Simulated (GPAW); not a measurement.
This GPAW 26.7.0 run on TiNi needs a look.

run.py

```python
from ase import Atoms
from ase.dft.bandgap import bandgap
from ase.io import write
from ase.units import GPa
from gpaw import GPAW, PW

atoms = Atoms(['Ni', 'Ti'],
              cell=[[5.646626628, 0.0, 0.0],
                    [0.0, 5.646626628, 0.0],
                    [0.0, 0.0, 5.646626628]],
              scaled_positions=[[-0.00099, 0.00182, 0.002916],
                                [0.497059, 0.501685, 0.495141]],
              pbc=True)
atoms.set_initial_magnetic_moments([1.0, -0.5])

calc = GPAW(mode=PW(600),
            xc='MGGA_X_SCAN+MGGA_C_SCAN',
            kpts={'size': (3, 3, 3), 'gamma': True},
            occupations={'name': 'fermi-dirac', 'width': 0.05},
            nbands=27,
            convergence={'density': 1e-05, 'energy': 1e-05},
            maxiter=60,
            txt='gpaw.txt')
atoms.calc = calc
energy = atoms.get_potential_energy()
forces = atoms.get_forces()
stress = atoms.get_stress()
calc.write('gs.gpw')
write('result.traj', atoms)
print(f'Energy: {energy:.6f} eV')
print('Forces (eV/A):')
print(forces.round(4))
print('Stress (GPa):', (stress / GPa).round(3))
print('Moments:', calc.get_magnetic_moments().round(3))
print('Fermi level:', round(calc.get_fermi_level(), 4), 'eV')
print(f'Gap: {bandgap(calc)[0]:.4f} eV, direct: {bandgap(calc, direct=True)[0]:.4f} eV')
```

Potentials or basis: GPAW PAW data sets (gpaw-data 1.2.1), pw.

The run is started by

```console
$ OMP_NUM_THREADS=1 python run.py
```

gpaw.txt:

```text
__  _  _
 | _ |_)|_||  |
 |__||  | ||/\| - 26.7.0

Input parameters:
  mode=PW(ecut=600.0),
  convergence={'density': 1e-05, 'energy': 1e-05},
  kpts=MonkhorstPack(size=(3, 3, 3), gamma=True),
  maxiter=60,
  nbands=27,
  occupations=Occupations(name='fermi-dirac', width=0.05),
  xc=XC(name='MGGA_X_SCAN+MGGA_C_SCAN')

Diagonalizing LCAO Hamiltonian
Converting LCAO to pw mode
    .-------------.
   /|             |
  / |             |
 *  |             |
 |  |             |
 |  |    Ti       |
 |  |             |
 |  .-------------.
 | /             /
 |/             /
 *-------------Ni

Atoms  # Å, Bohr magnetons
|   | symbol |         x |        y |        z |    initial magnetic moments |
[... 125 lines left out ...]
  History deletion threshold: 6.0
  Fourier metric: weight=20.0, sigma=0.015

occupation numbers:
  Fermi-Dirac:
    width: 0.0500  # eV

poisson solver:
  ecut: 4800.0  # eV

xc functional:
  name: MGGA_X_SCAN+MGGA_C_SCAN with 2 nearest neighbor stencil

convergence criteria:
- Maximum integral of absolute [dens]ity change: 1e-05 electrons / valence electron
- Maximum [total energy] change in last 3 cyles: 1e-05 eV / valence electron
- Maximum integral of absolute [eigenst]ate change: 4e-08 eV^2 / valence electron
maximum number of iterations: 60

SCF iterations
|iter     | |      energy | eigst |  dens |  magmom |
|---------|-|-------------|-------|-------|---------|
|iter:   1| |  -32.196818 | -0.10 |       |  +0.5002|
|iter:   2| |  -22.158046 | -1.15 | -0.72 |  +0.4643|
|iter:   3| |  -62.553820 | -1.10 | -0.81 |  -0.1841|
|iter:   4| |  -22.251038 | +0.45 | -0.16 |  +0.2807|
|iter:   5| |  -44.047842 | -0.95 | -0.77 |  -0.2578|
|iter:   6| | -106.966922 | +0.57 | -0.18 |  -0.2380|
|iter:   7| |  -63.419793 | -0.76 | -0.47 |  -0.1336|
|iter:   8| |  -49.628844 | -1.18 | -0.58 |  -0.1176|
|iter:   9| |  -27.113079 | -0.56 | -0.66 |  -0.2227|
|iter:  10| |  -21.556110 | -1.03 | -0.78 |  -0.4225|
|iter:  11| |  -35.876337 | -0.21 | -0.89 |  -0.6861|
[... 4 lines left out ...]
|iter:  16| |  -25.571644 | -0.61 | -0.42 |  -0.7443|
|iter:  17| |  -45.039809 | +0.24 | -0.72 |  -0.9386|
|iter:  18| |  -19.169234 | -0.57 | -0.17 |  -0.7873|
|iter:  19| |  -21.248093 | -0.76 | -0.87 |  -0.7075|
|iter:  20| |  -20.549441 | -1.36 | -0.91 |  -1.1175|
|iter:  21| |  -20.553231 | -1.69 | -1.03 |  -1.1002|
|iter:  22| |  -22.101140 | -1.21 | -1.03 |  -1.4494|
|iter:  23| |  -20.716203 | -1.17 | -0.38 |  -1.5438|
|iter:  24| |  -20.823755 | -1.44 | -0.34 |  -1.6231|
|iter:  25| |  -19.922901 | -1.63 | -0.36 |  -1.7838|
```

Problem. How did it end, and where is the flaw?

Solution. The run was cut off at its time limit. The input holds a flaw that was put in on purpose: cell typed in bohr where angstrom are read (cell = [[5.646626628, 0.0, 0.0], [0.0, 5.646626628, 0.0], [0.0, 0.0, 5.646626628]]).

The SCAN single point behind this (2 atoms in its input) was stopped at its time limit after 6.5 min of wall time on one thread of Arm Neoverse V1. The host was shared with other jobs, which can slow a run.
